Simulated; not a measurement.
# ZrNi: the effect of dispersion

ZrNi:

```
Zr Ni
1.0
     1.63400   -4.96850    0.00000
     1.63400    4.96850    0.00000
     0.00000    0.00000    4.10100
Zr Ni
2 2
Direct
  0.36090 0.63910 0.75000
  0.63910 0.36090 0.25000
  0.08170 0.91830 0.75000
  0.91830 0.08170 0.25000
```

Alike in all runs:

- Program: an electronic-structure code
- Task: relaxation of cell and atoms
- Functional: PBEsol
- Potentials or basis: built-in PAW
- Cutoff: 420 eV (not typed: the program's choice for these potentials)
- k mesh: 9 × 9 × 7
- Occupations: fermi-dirac, width 0.05 eV
- Spin: collinear spin, ferromagnetic start
- Starting moments: [0.0, 0.0, 1.0, 1.0] μB

Each run relaxes the cell or the atoms first.

```csv
dispersion,relaxed volume (Å³/atom),relaxed volume (Å³/atom)
none,16.16,16.16
D3(BJ),15.60,15.60
D3(BJ)-ATM,15.71,15.71
D4,?,?
```

Q: What does the run with dispersion D4 give?

A: Relaxed volume 15.99 Å³/atom; relaxed volume 15.99 Å³/atom.

Caveats: the plane-wave basis is chosen anew once the cell has moved, so the energies of steps on either side of that aren't comparable; the PAW data sets come from PBE, with cores solved anew for the run's functional, which leaves a small shift of forces and pressure; the starting moments weren't kept; pairwise dispersion overbinds metals, which lowers pressure and volume (some runs).

Cost: 4 timed runs behind this (inputs of 4 atoms) took 3.4 to 3.8 min of wall time each, on one thread of Intel Xeon at 2.3 GHz. For example: PBEsol+D3(BJ) cell relaxation, 3.4 min; PBEsol+D4 cell relaxation, 3.5 min; PBEsol cell relaxation, 3.6 min. This isn't a like-for-like benchmark. The hosts were shared, and the program was a development build.
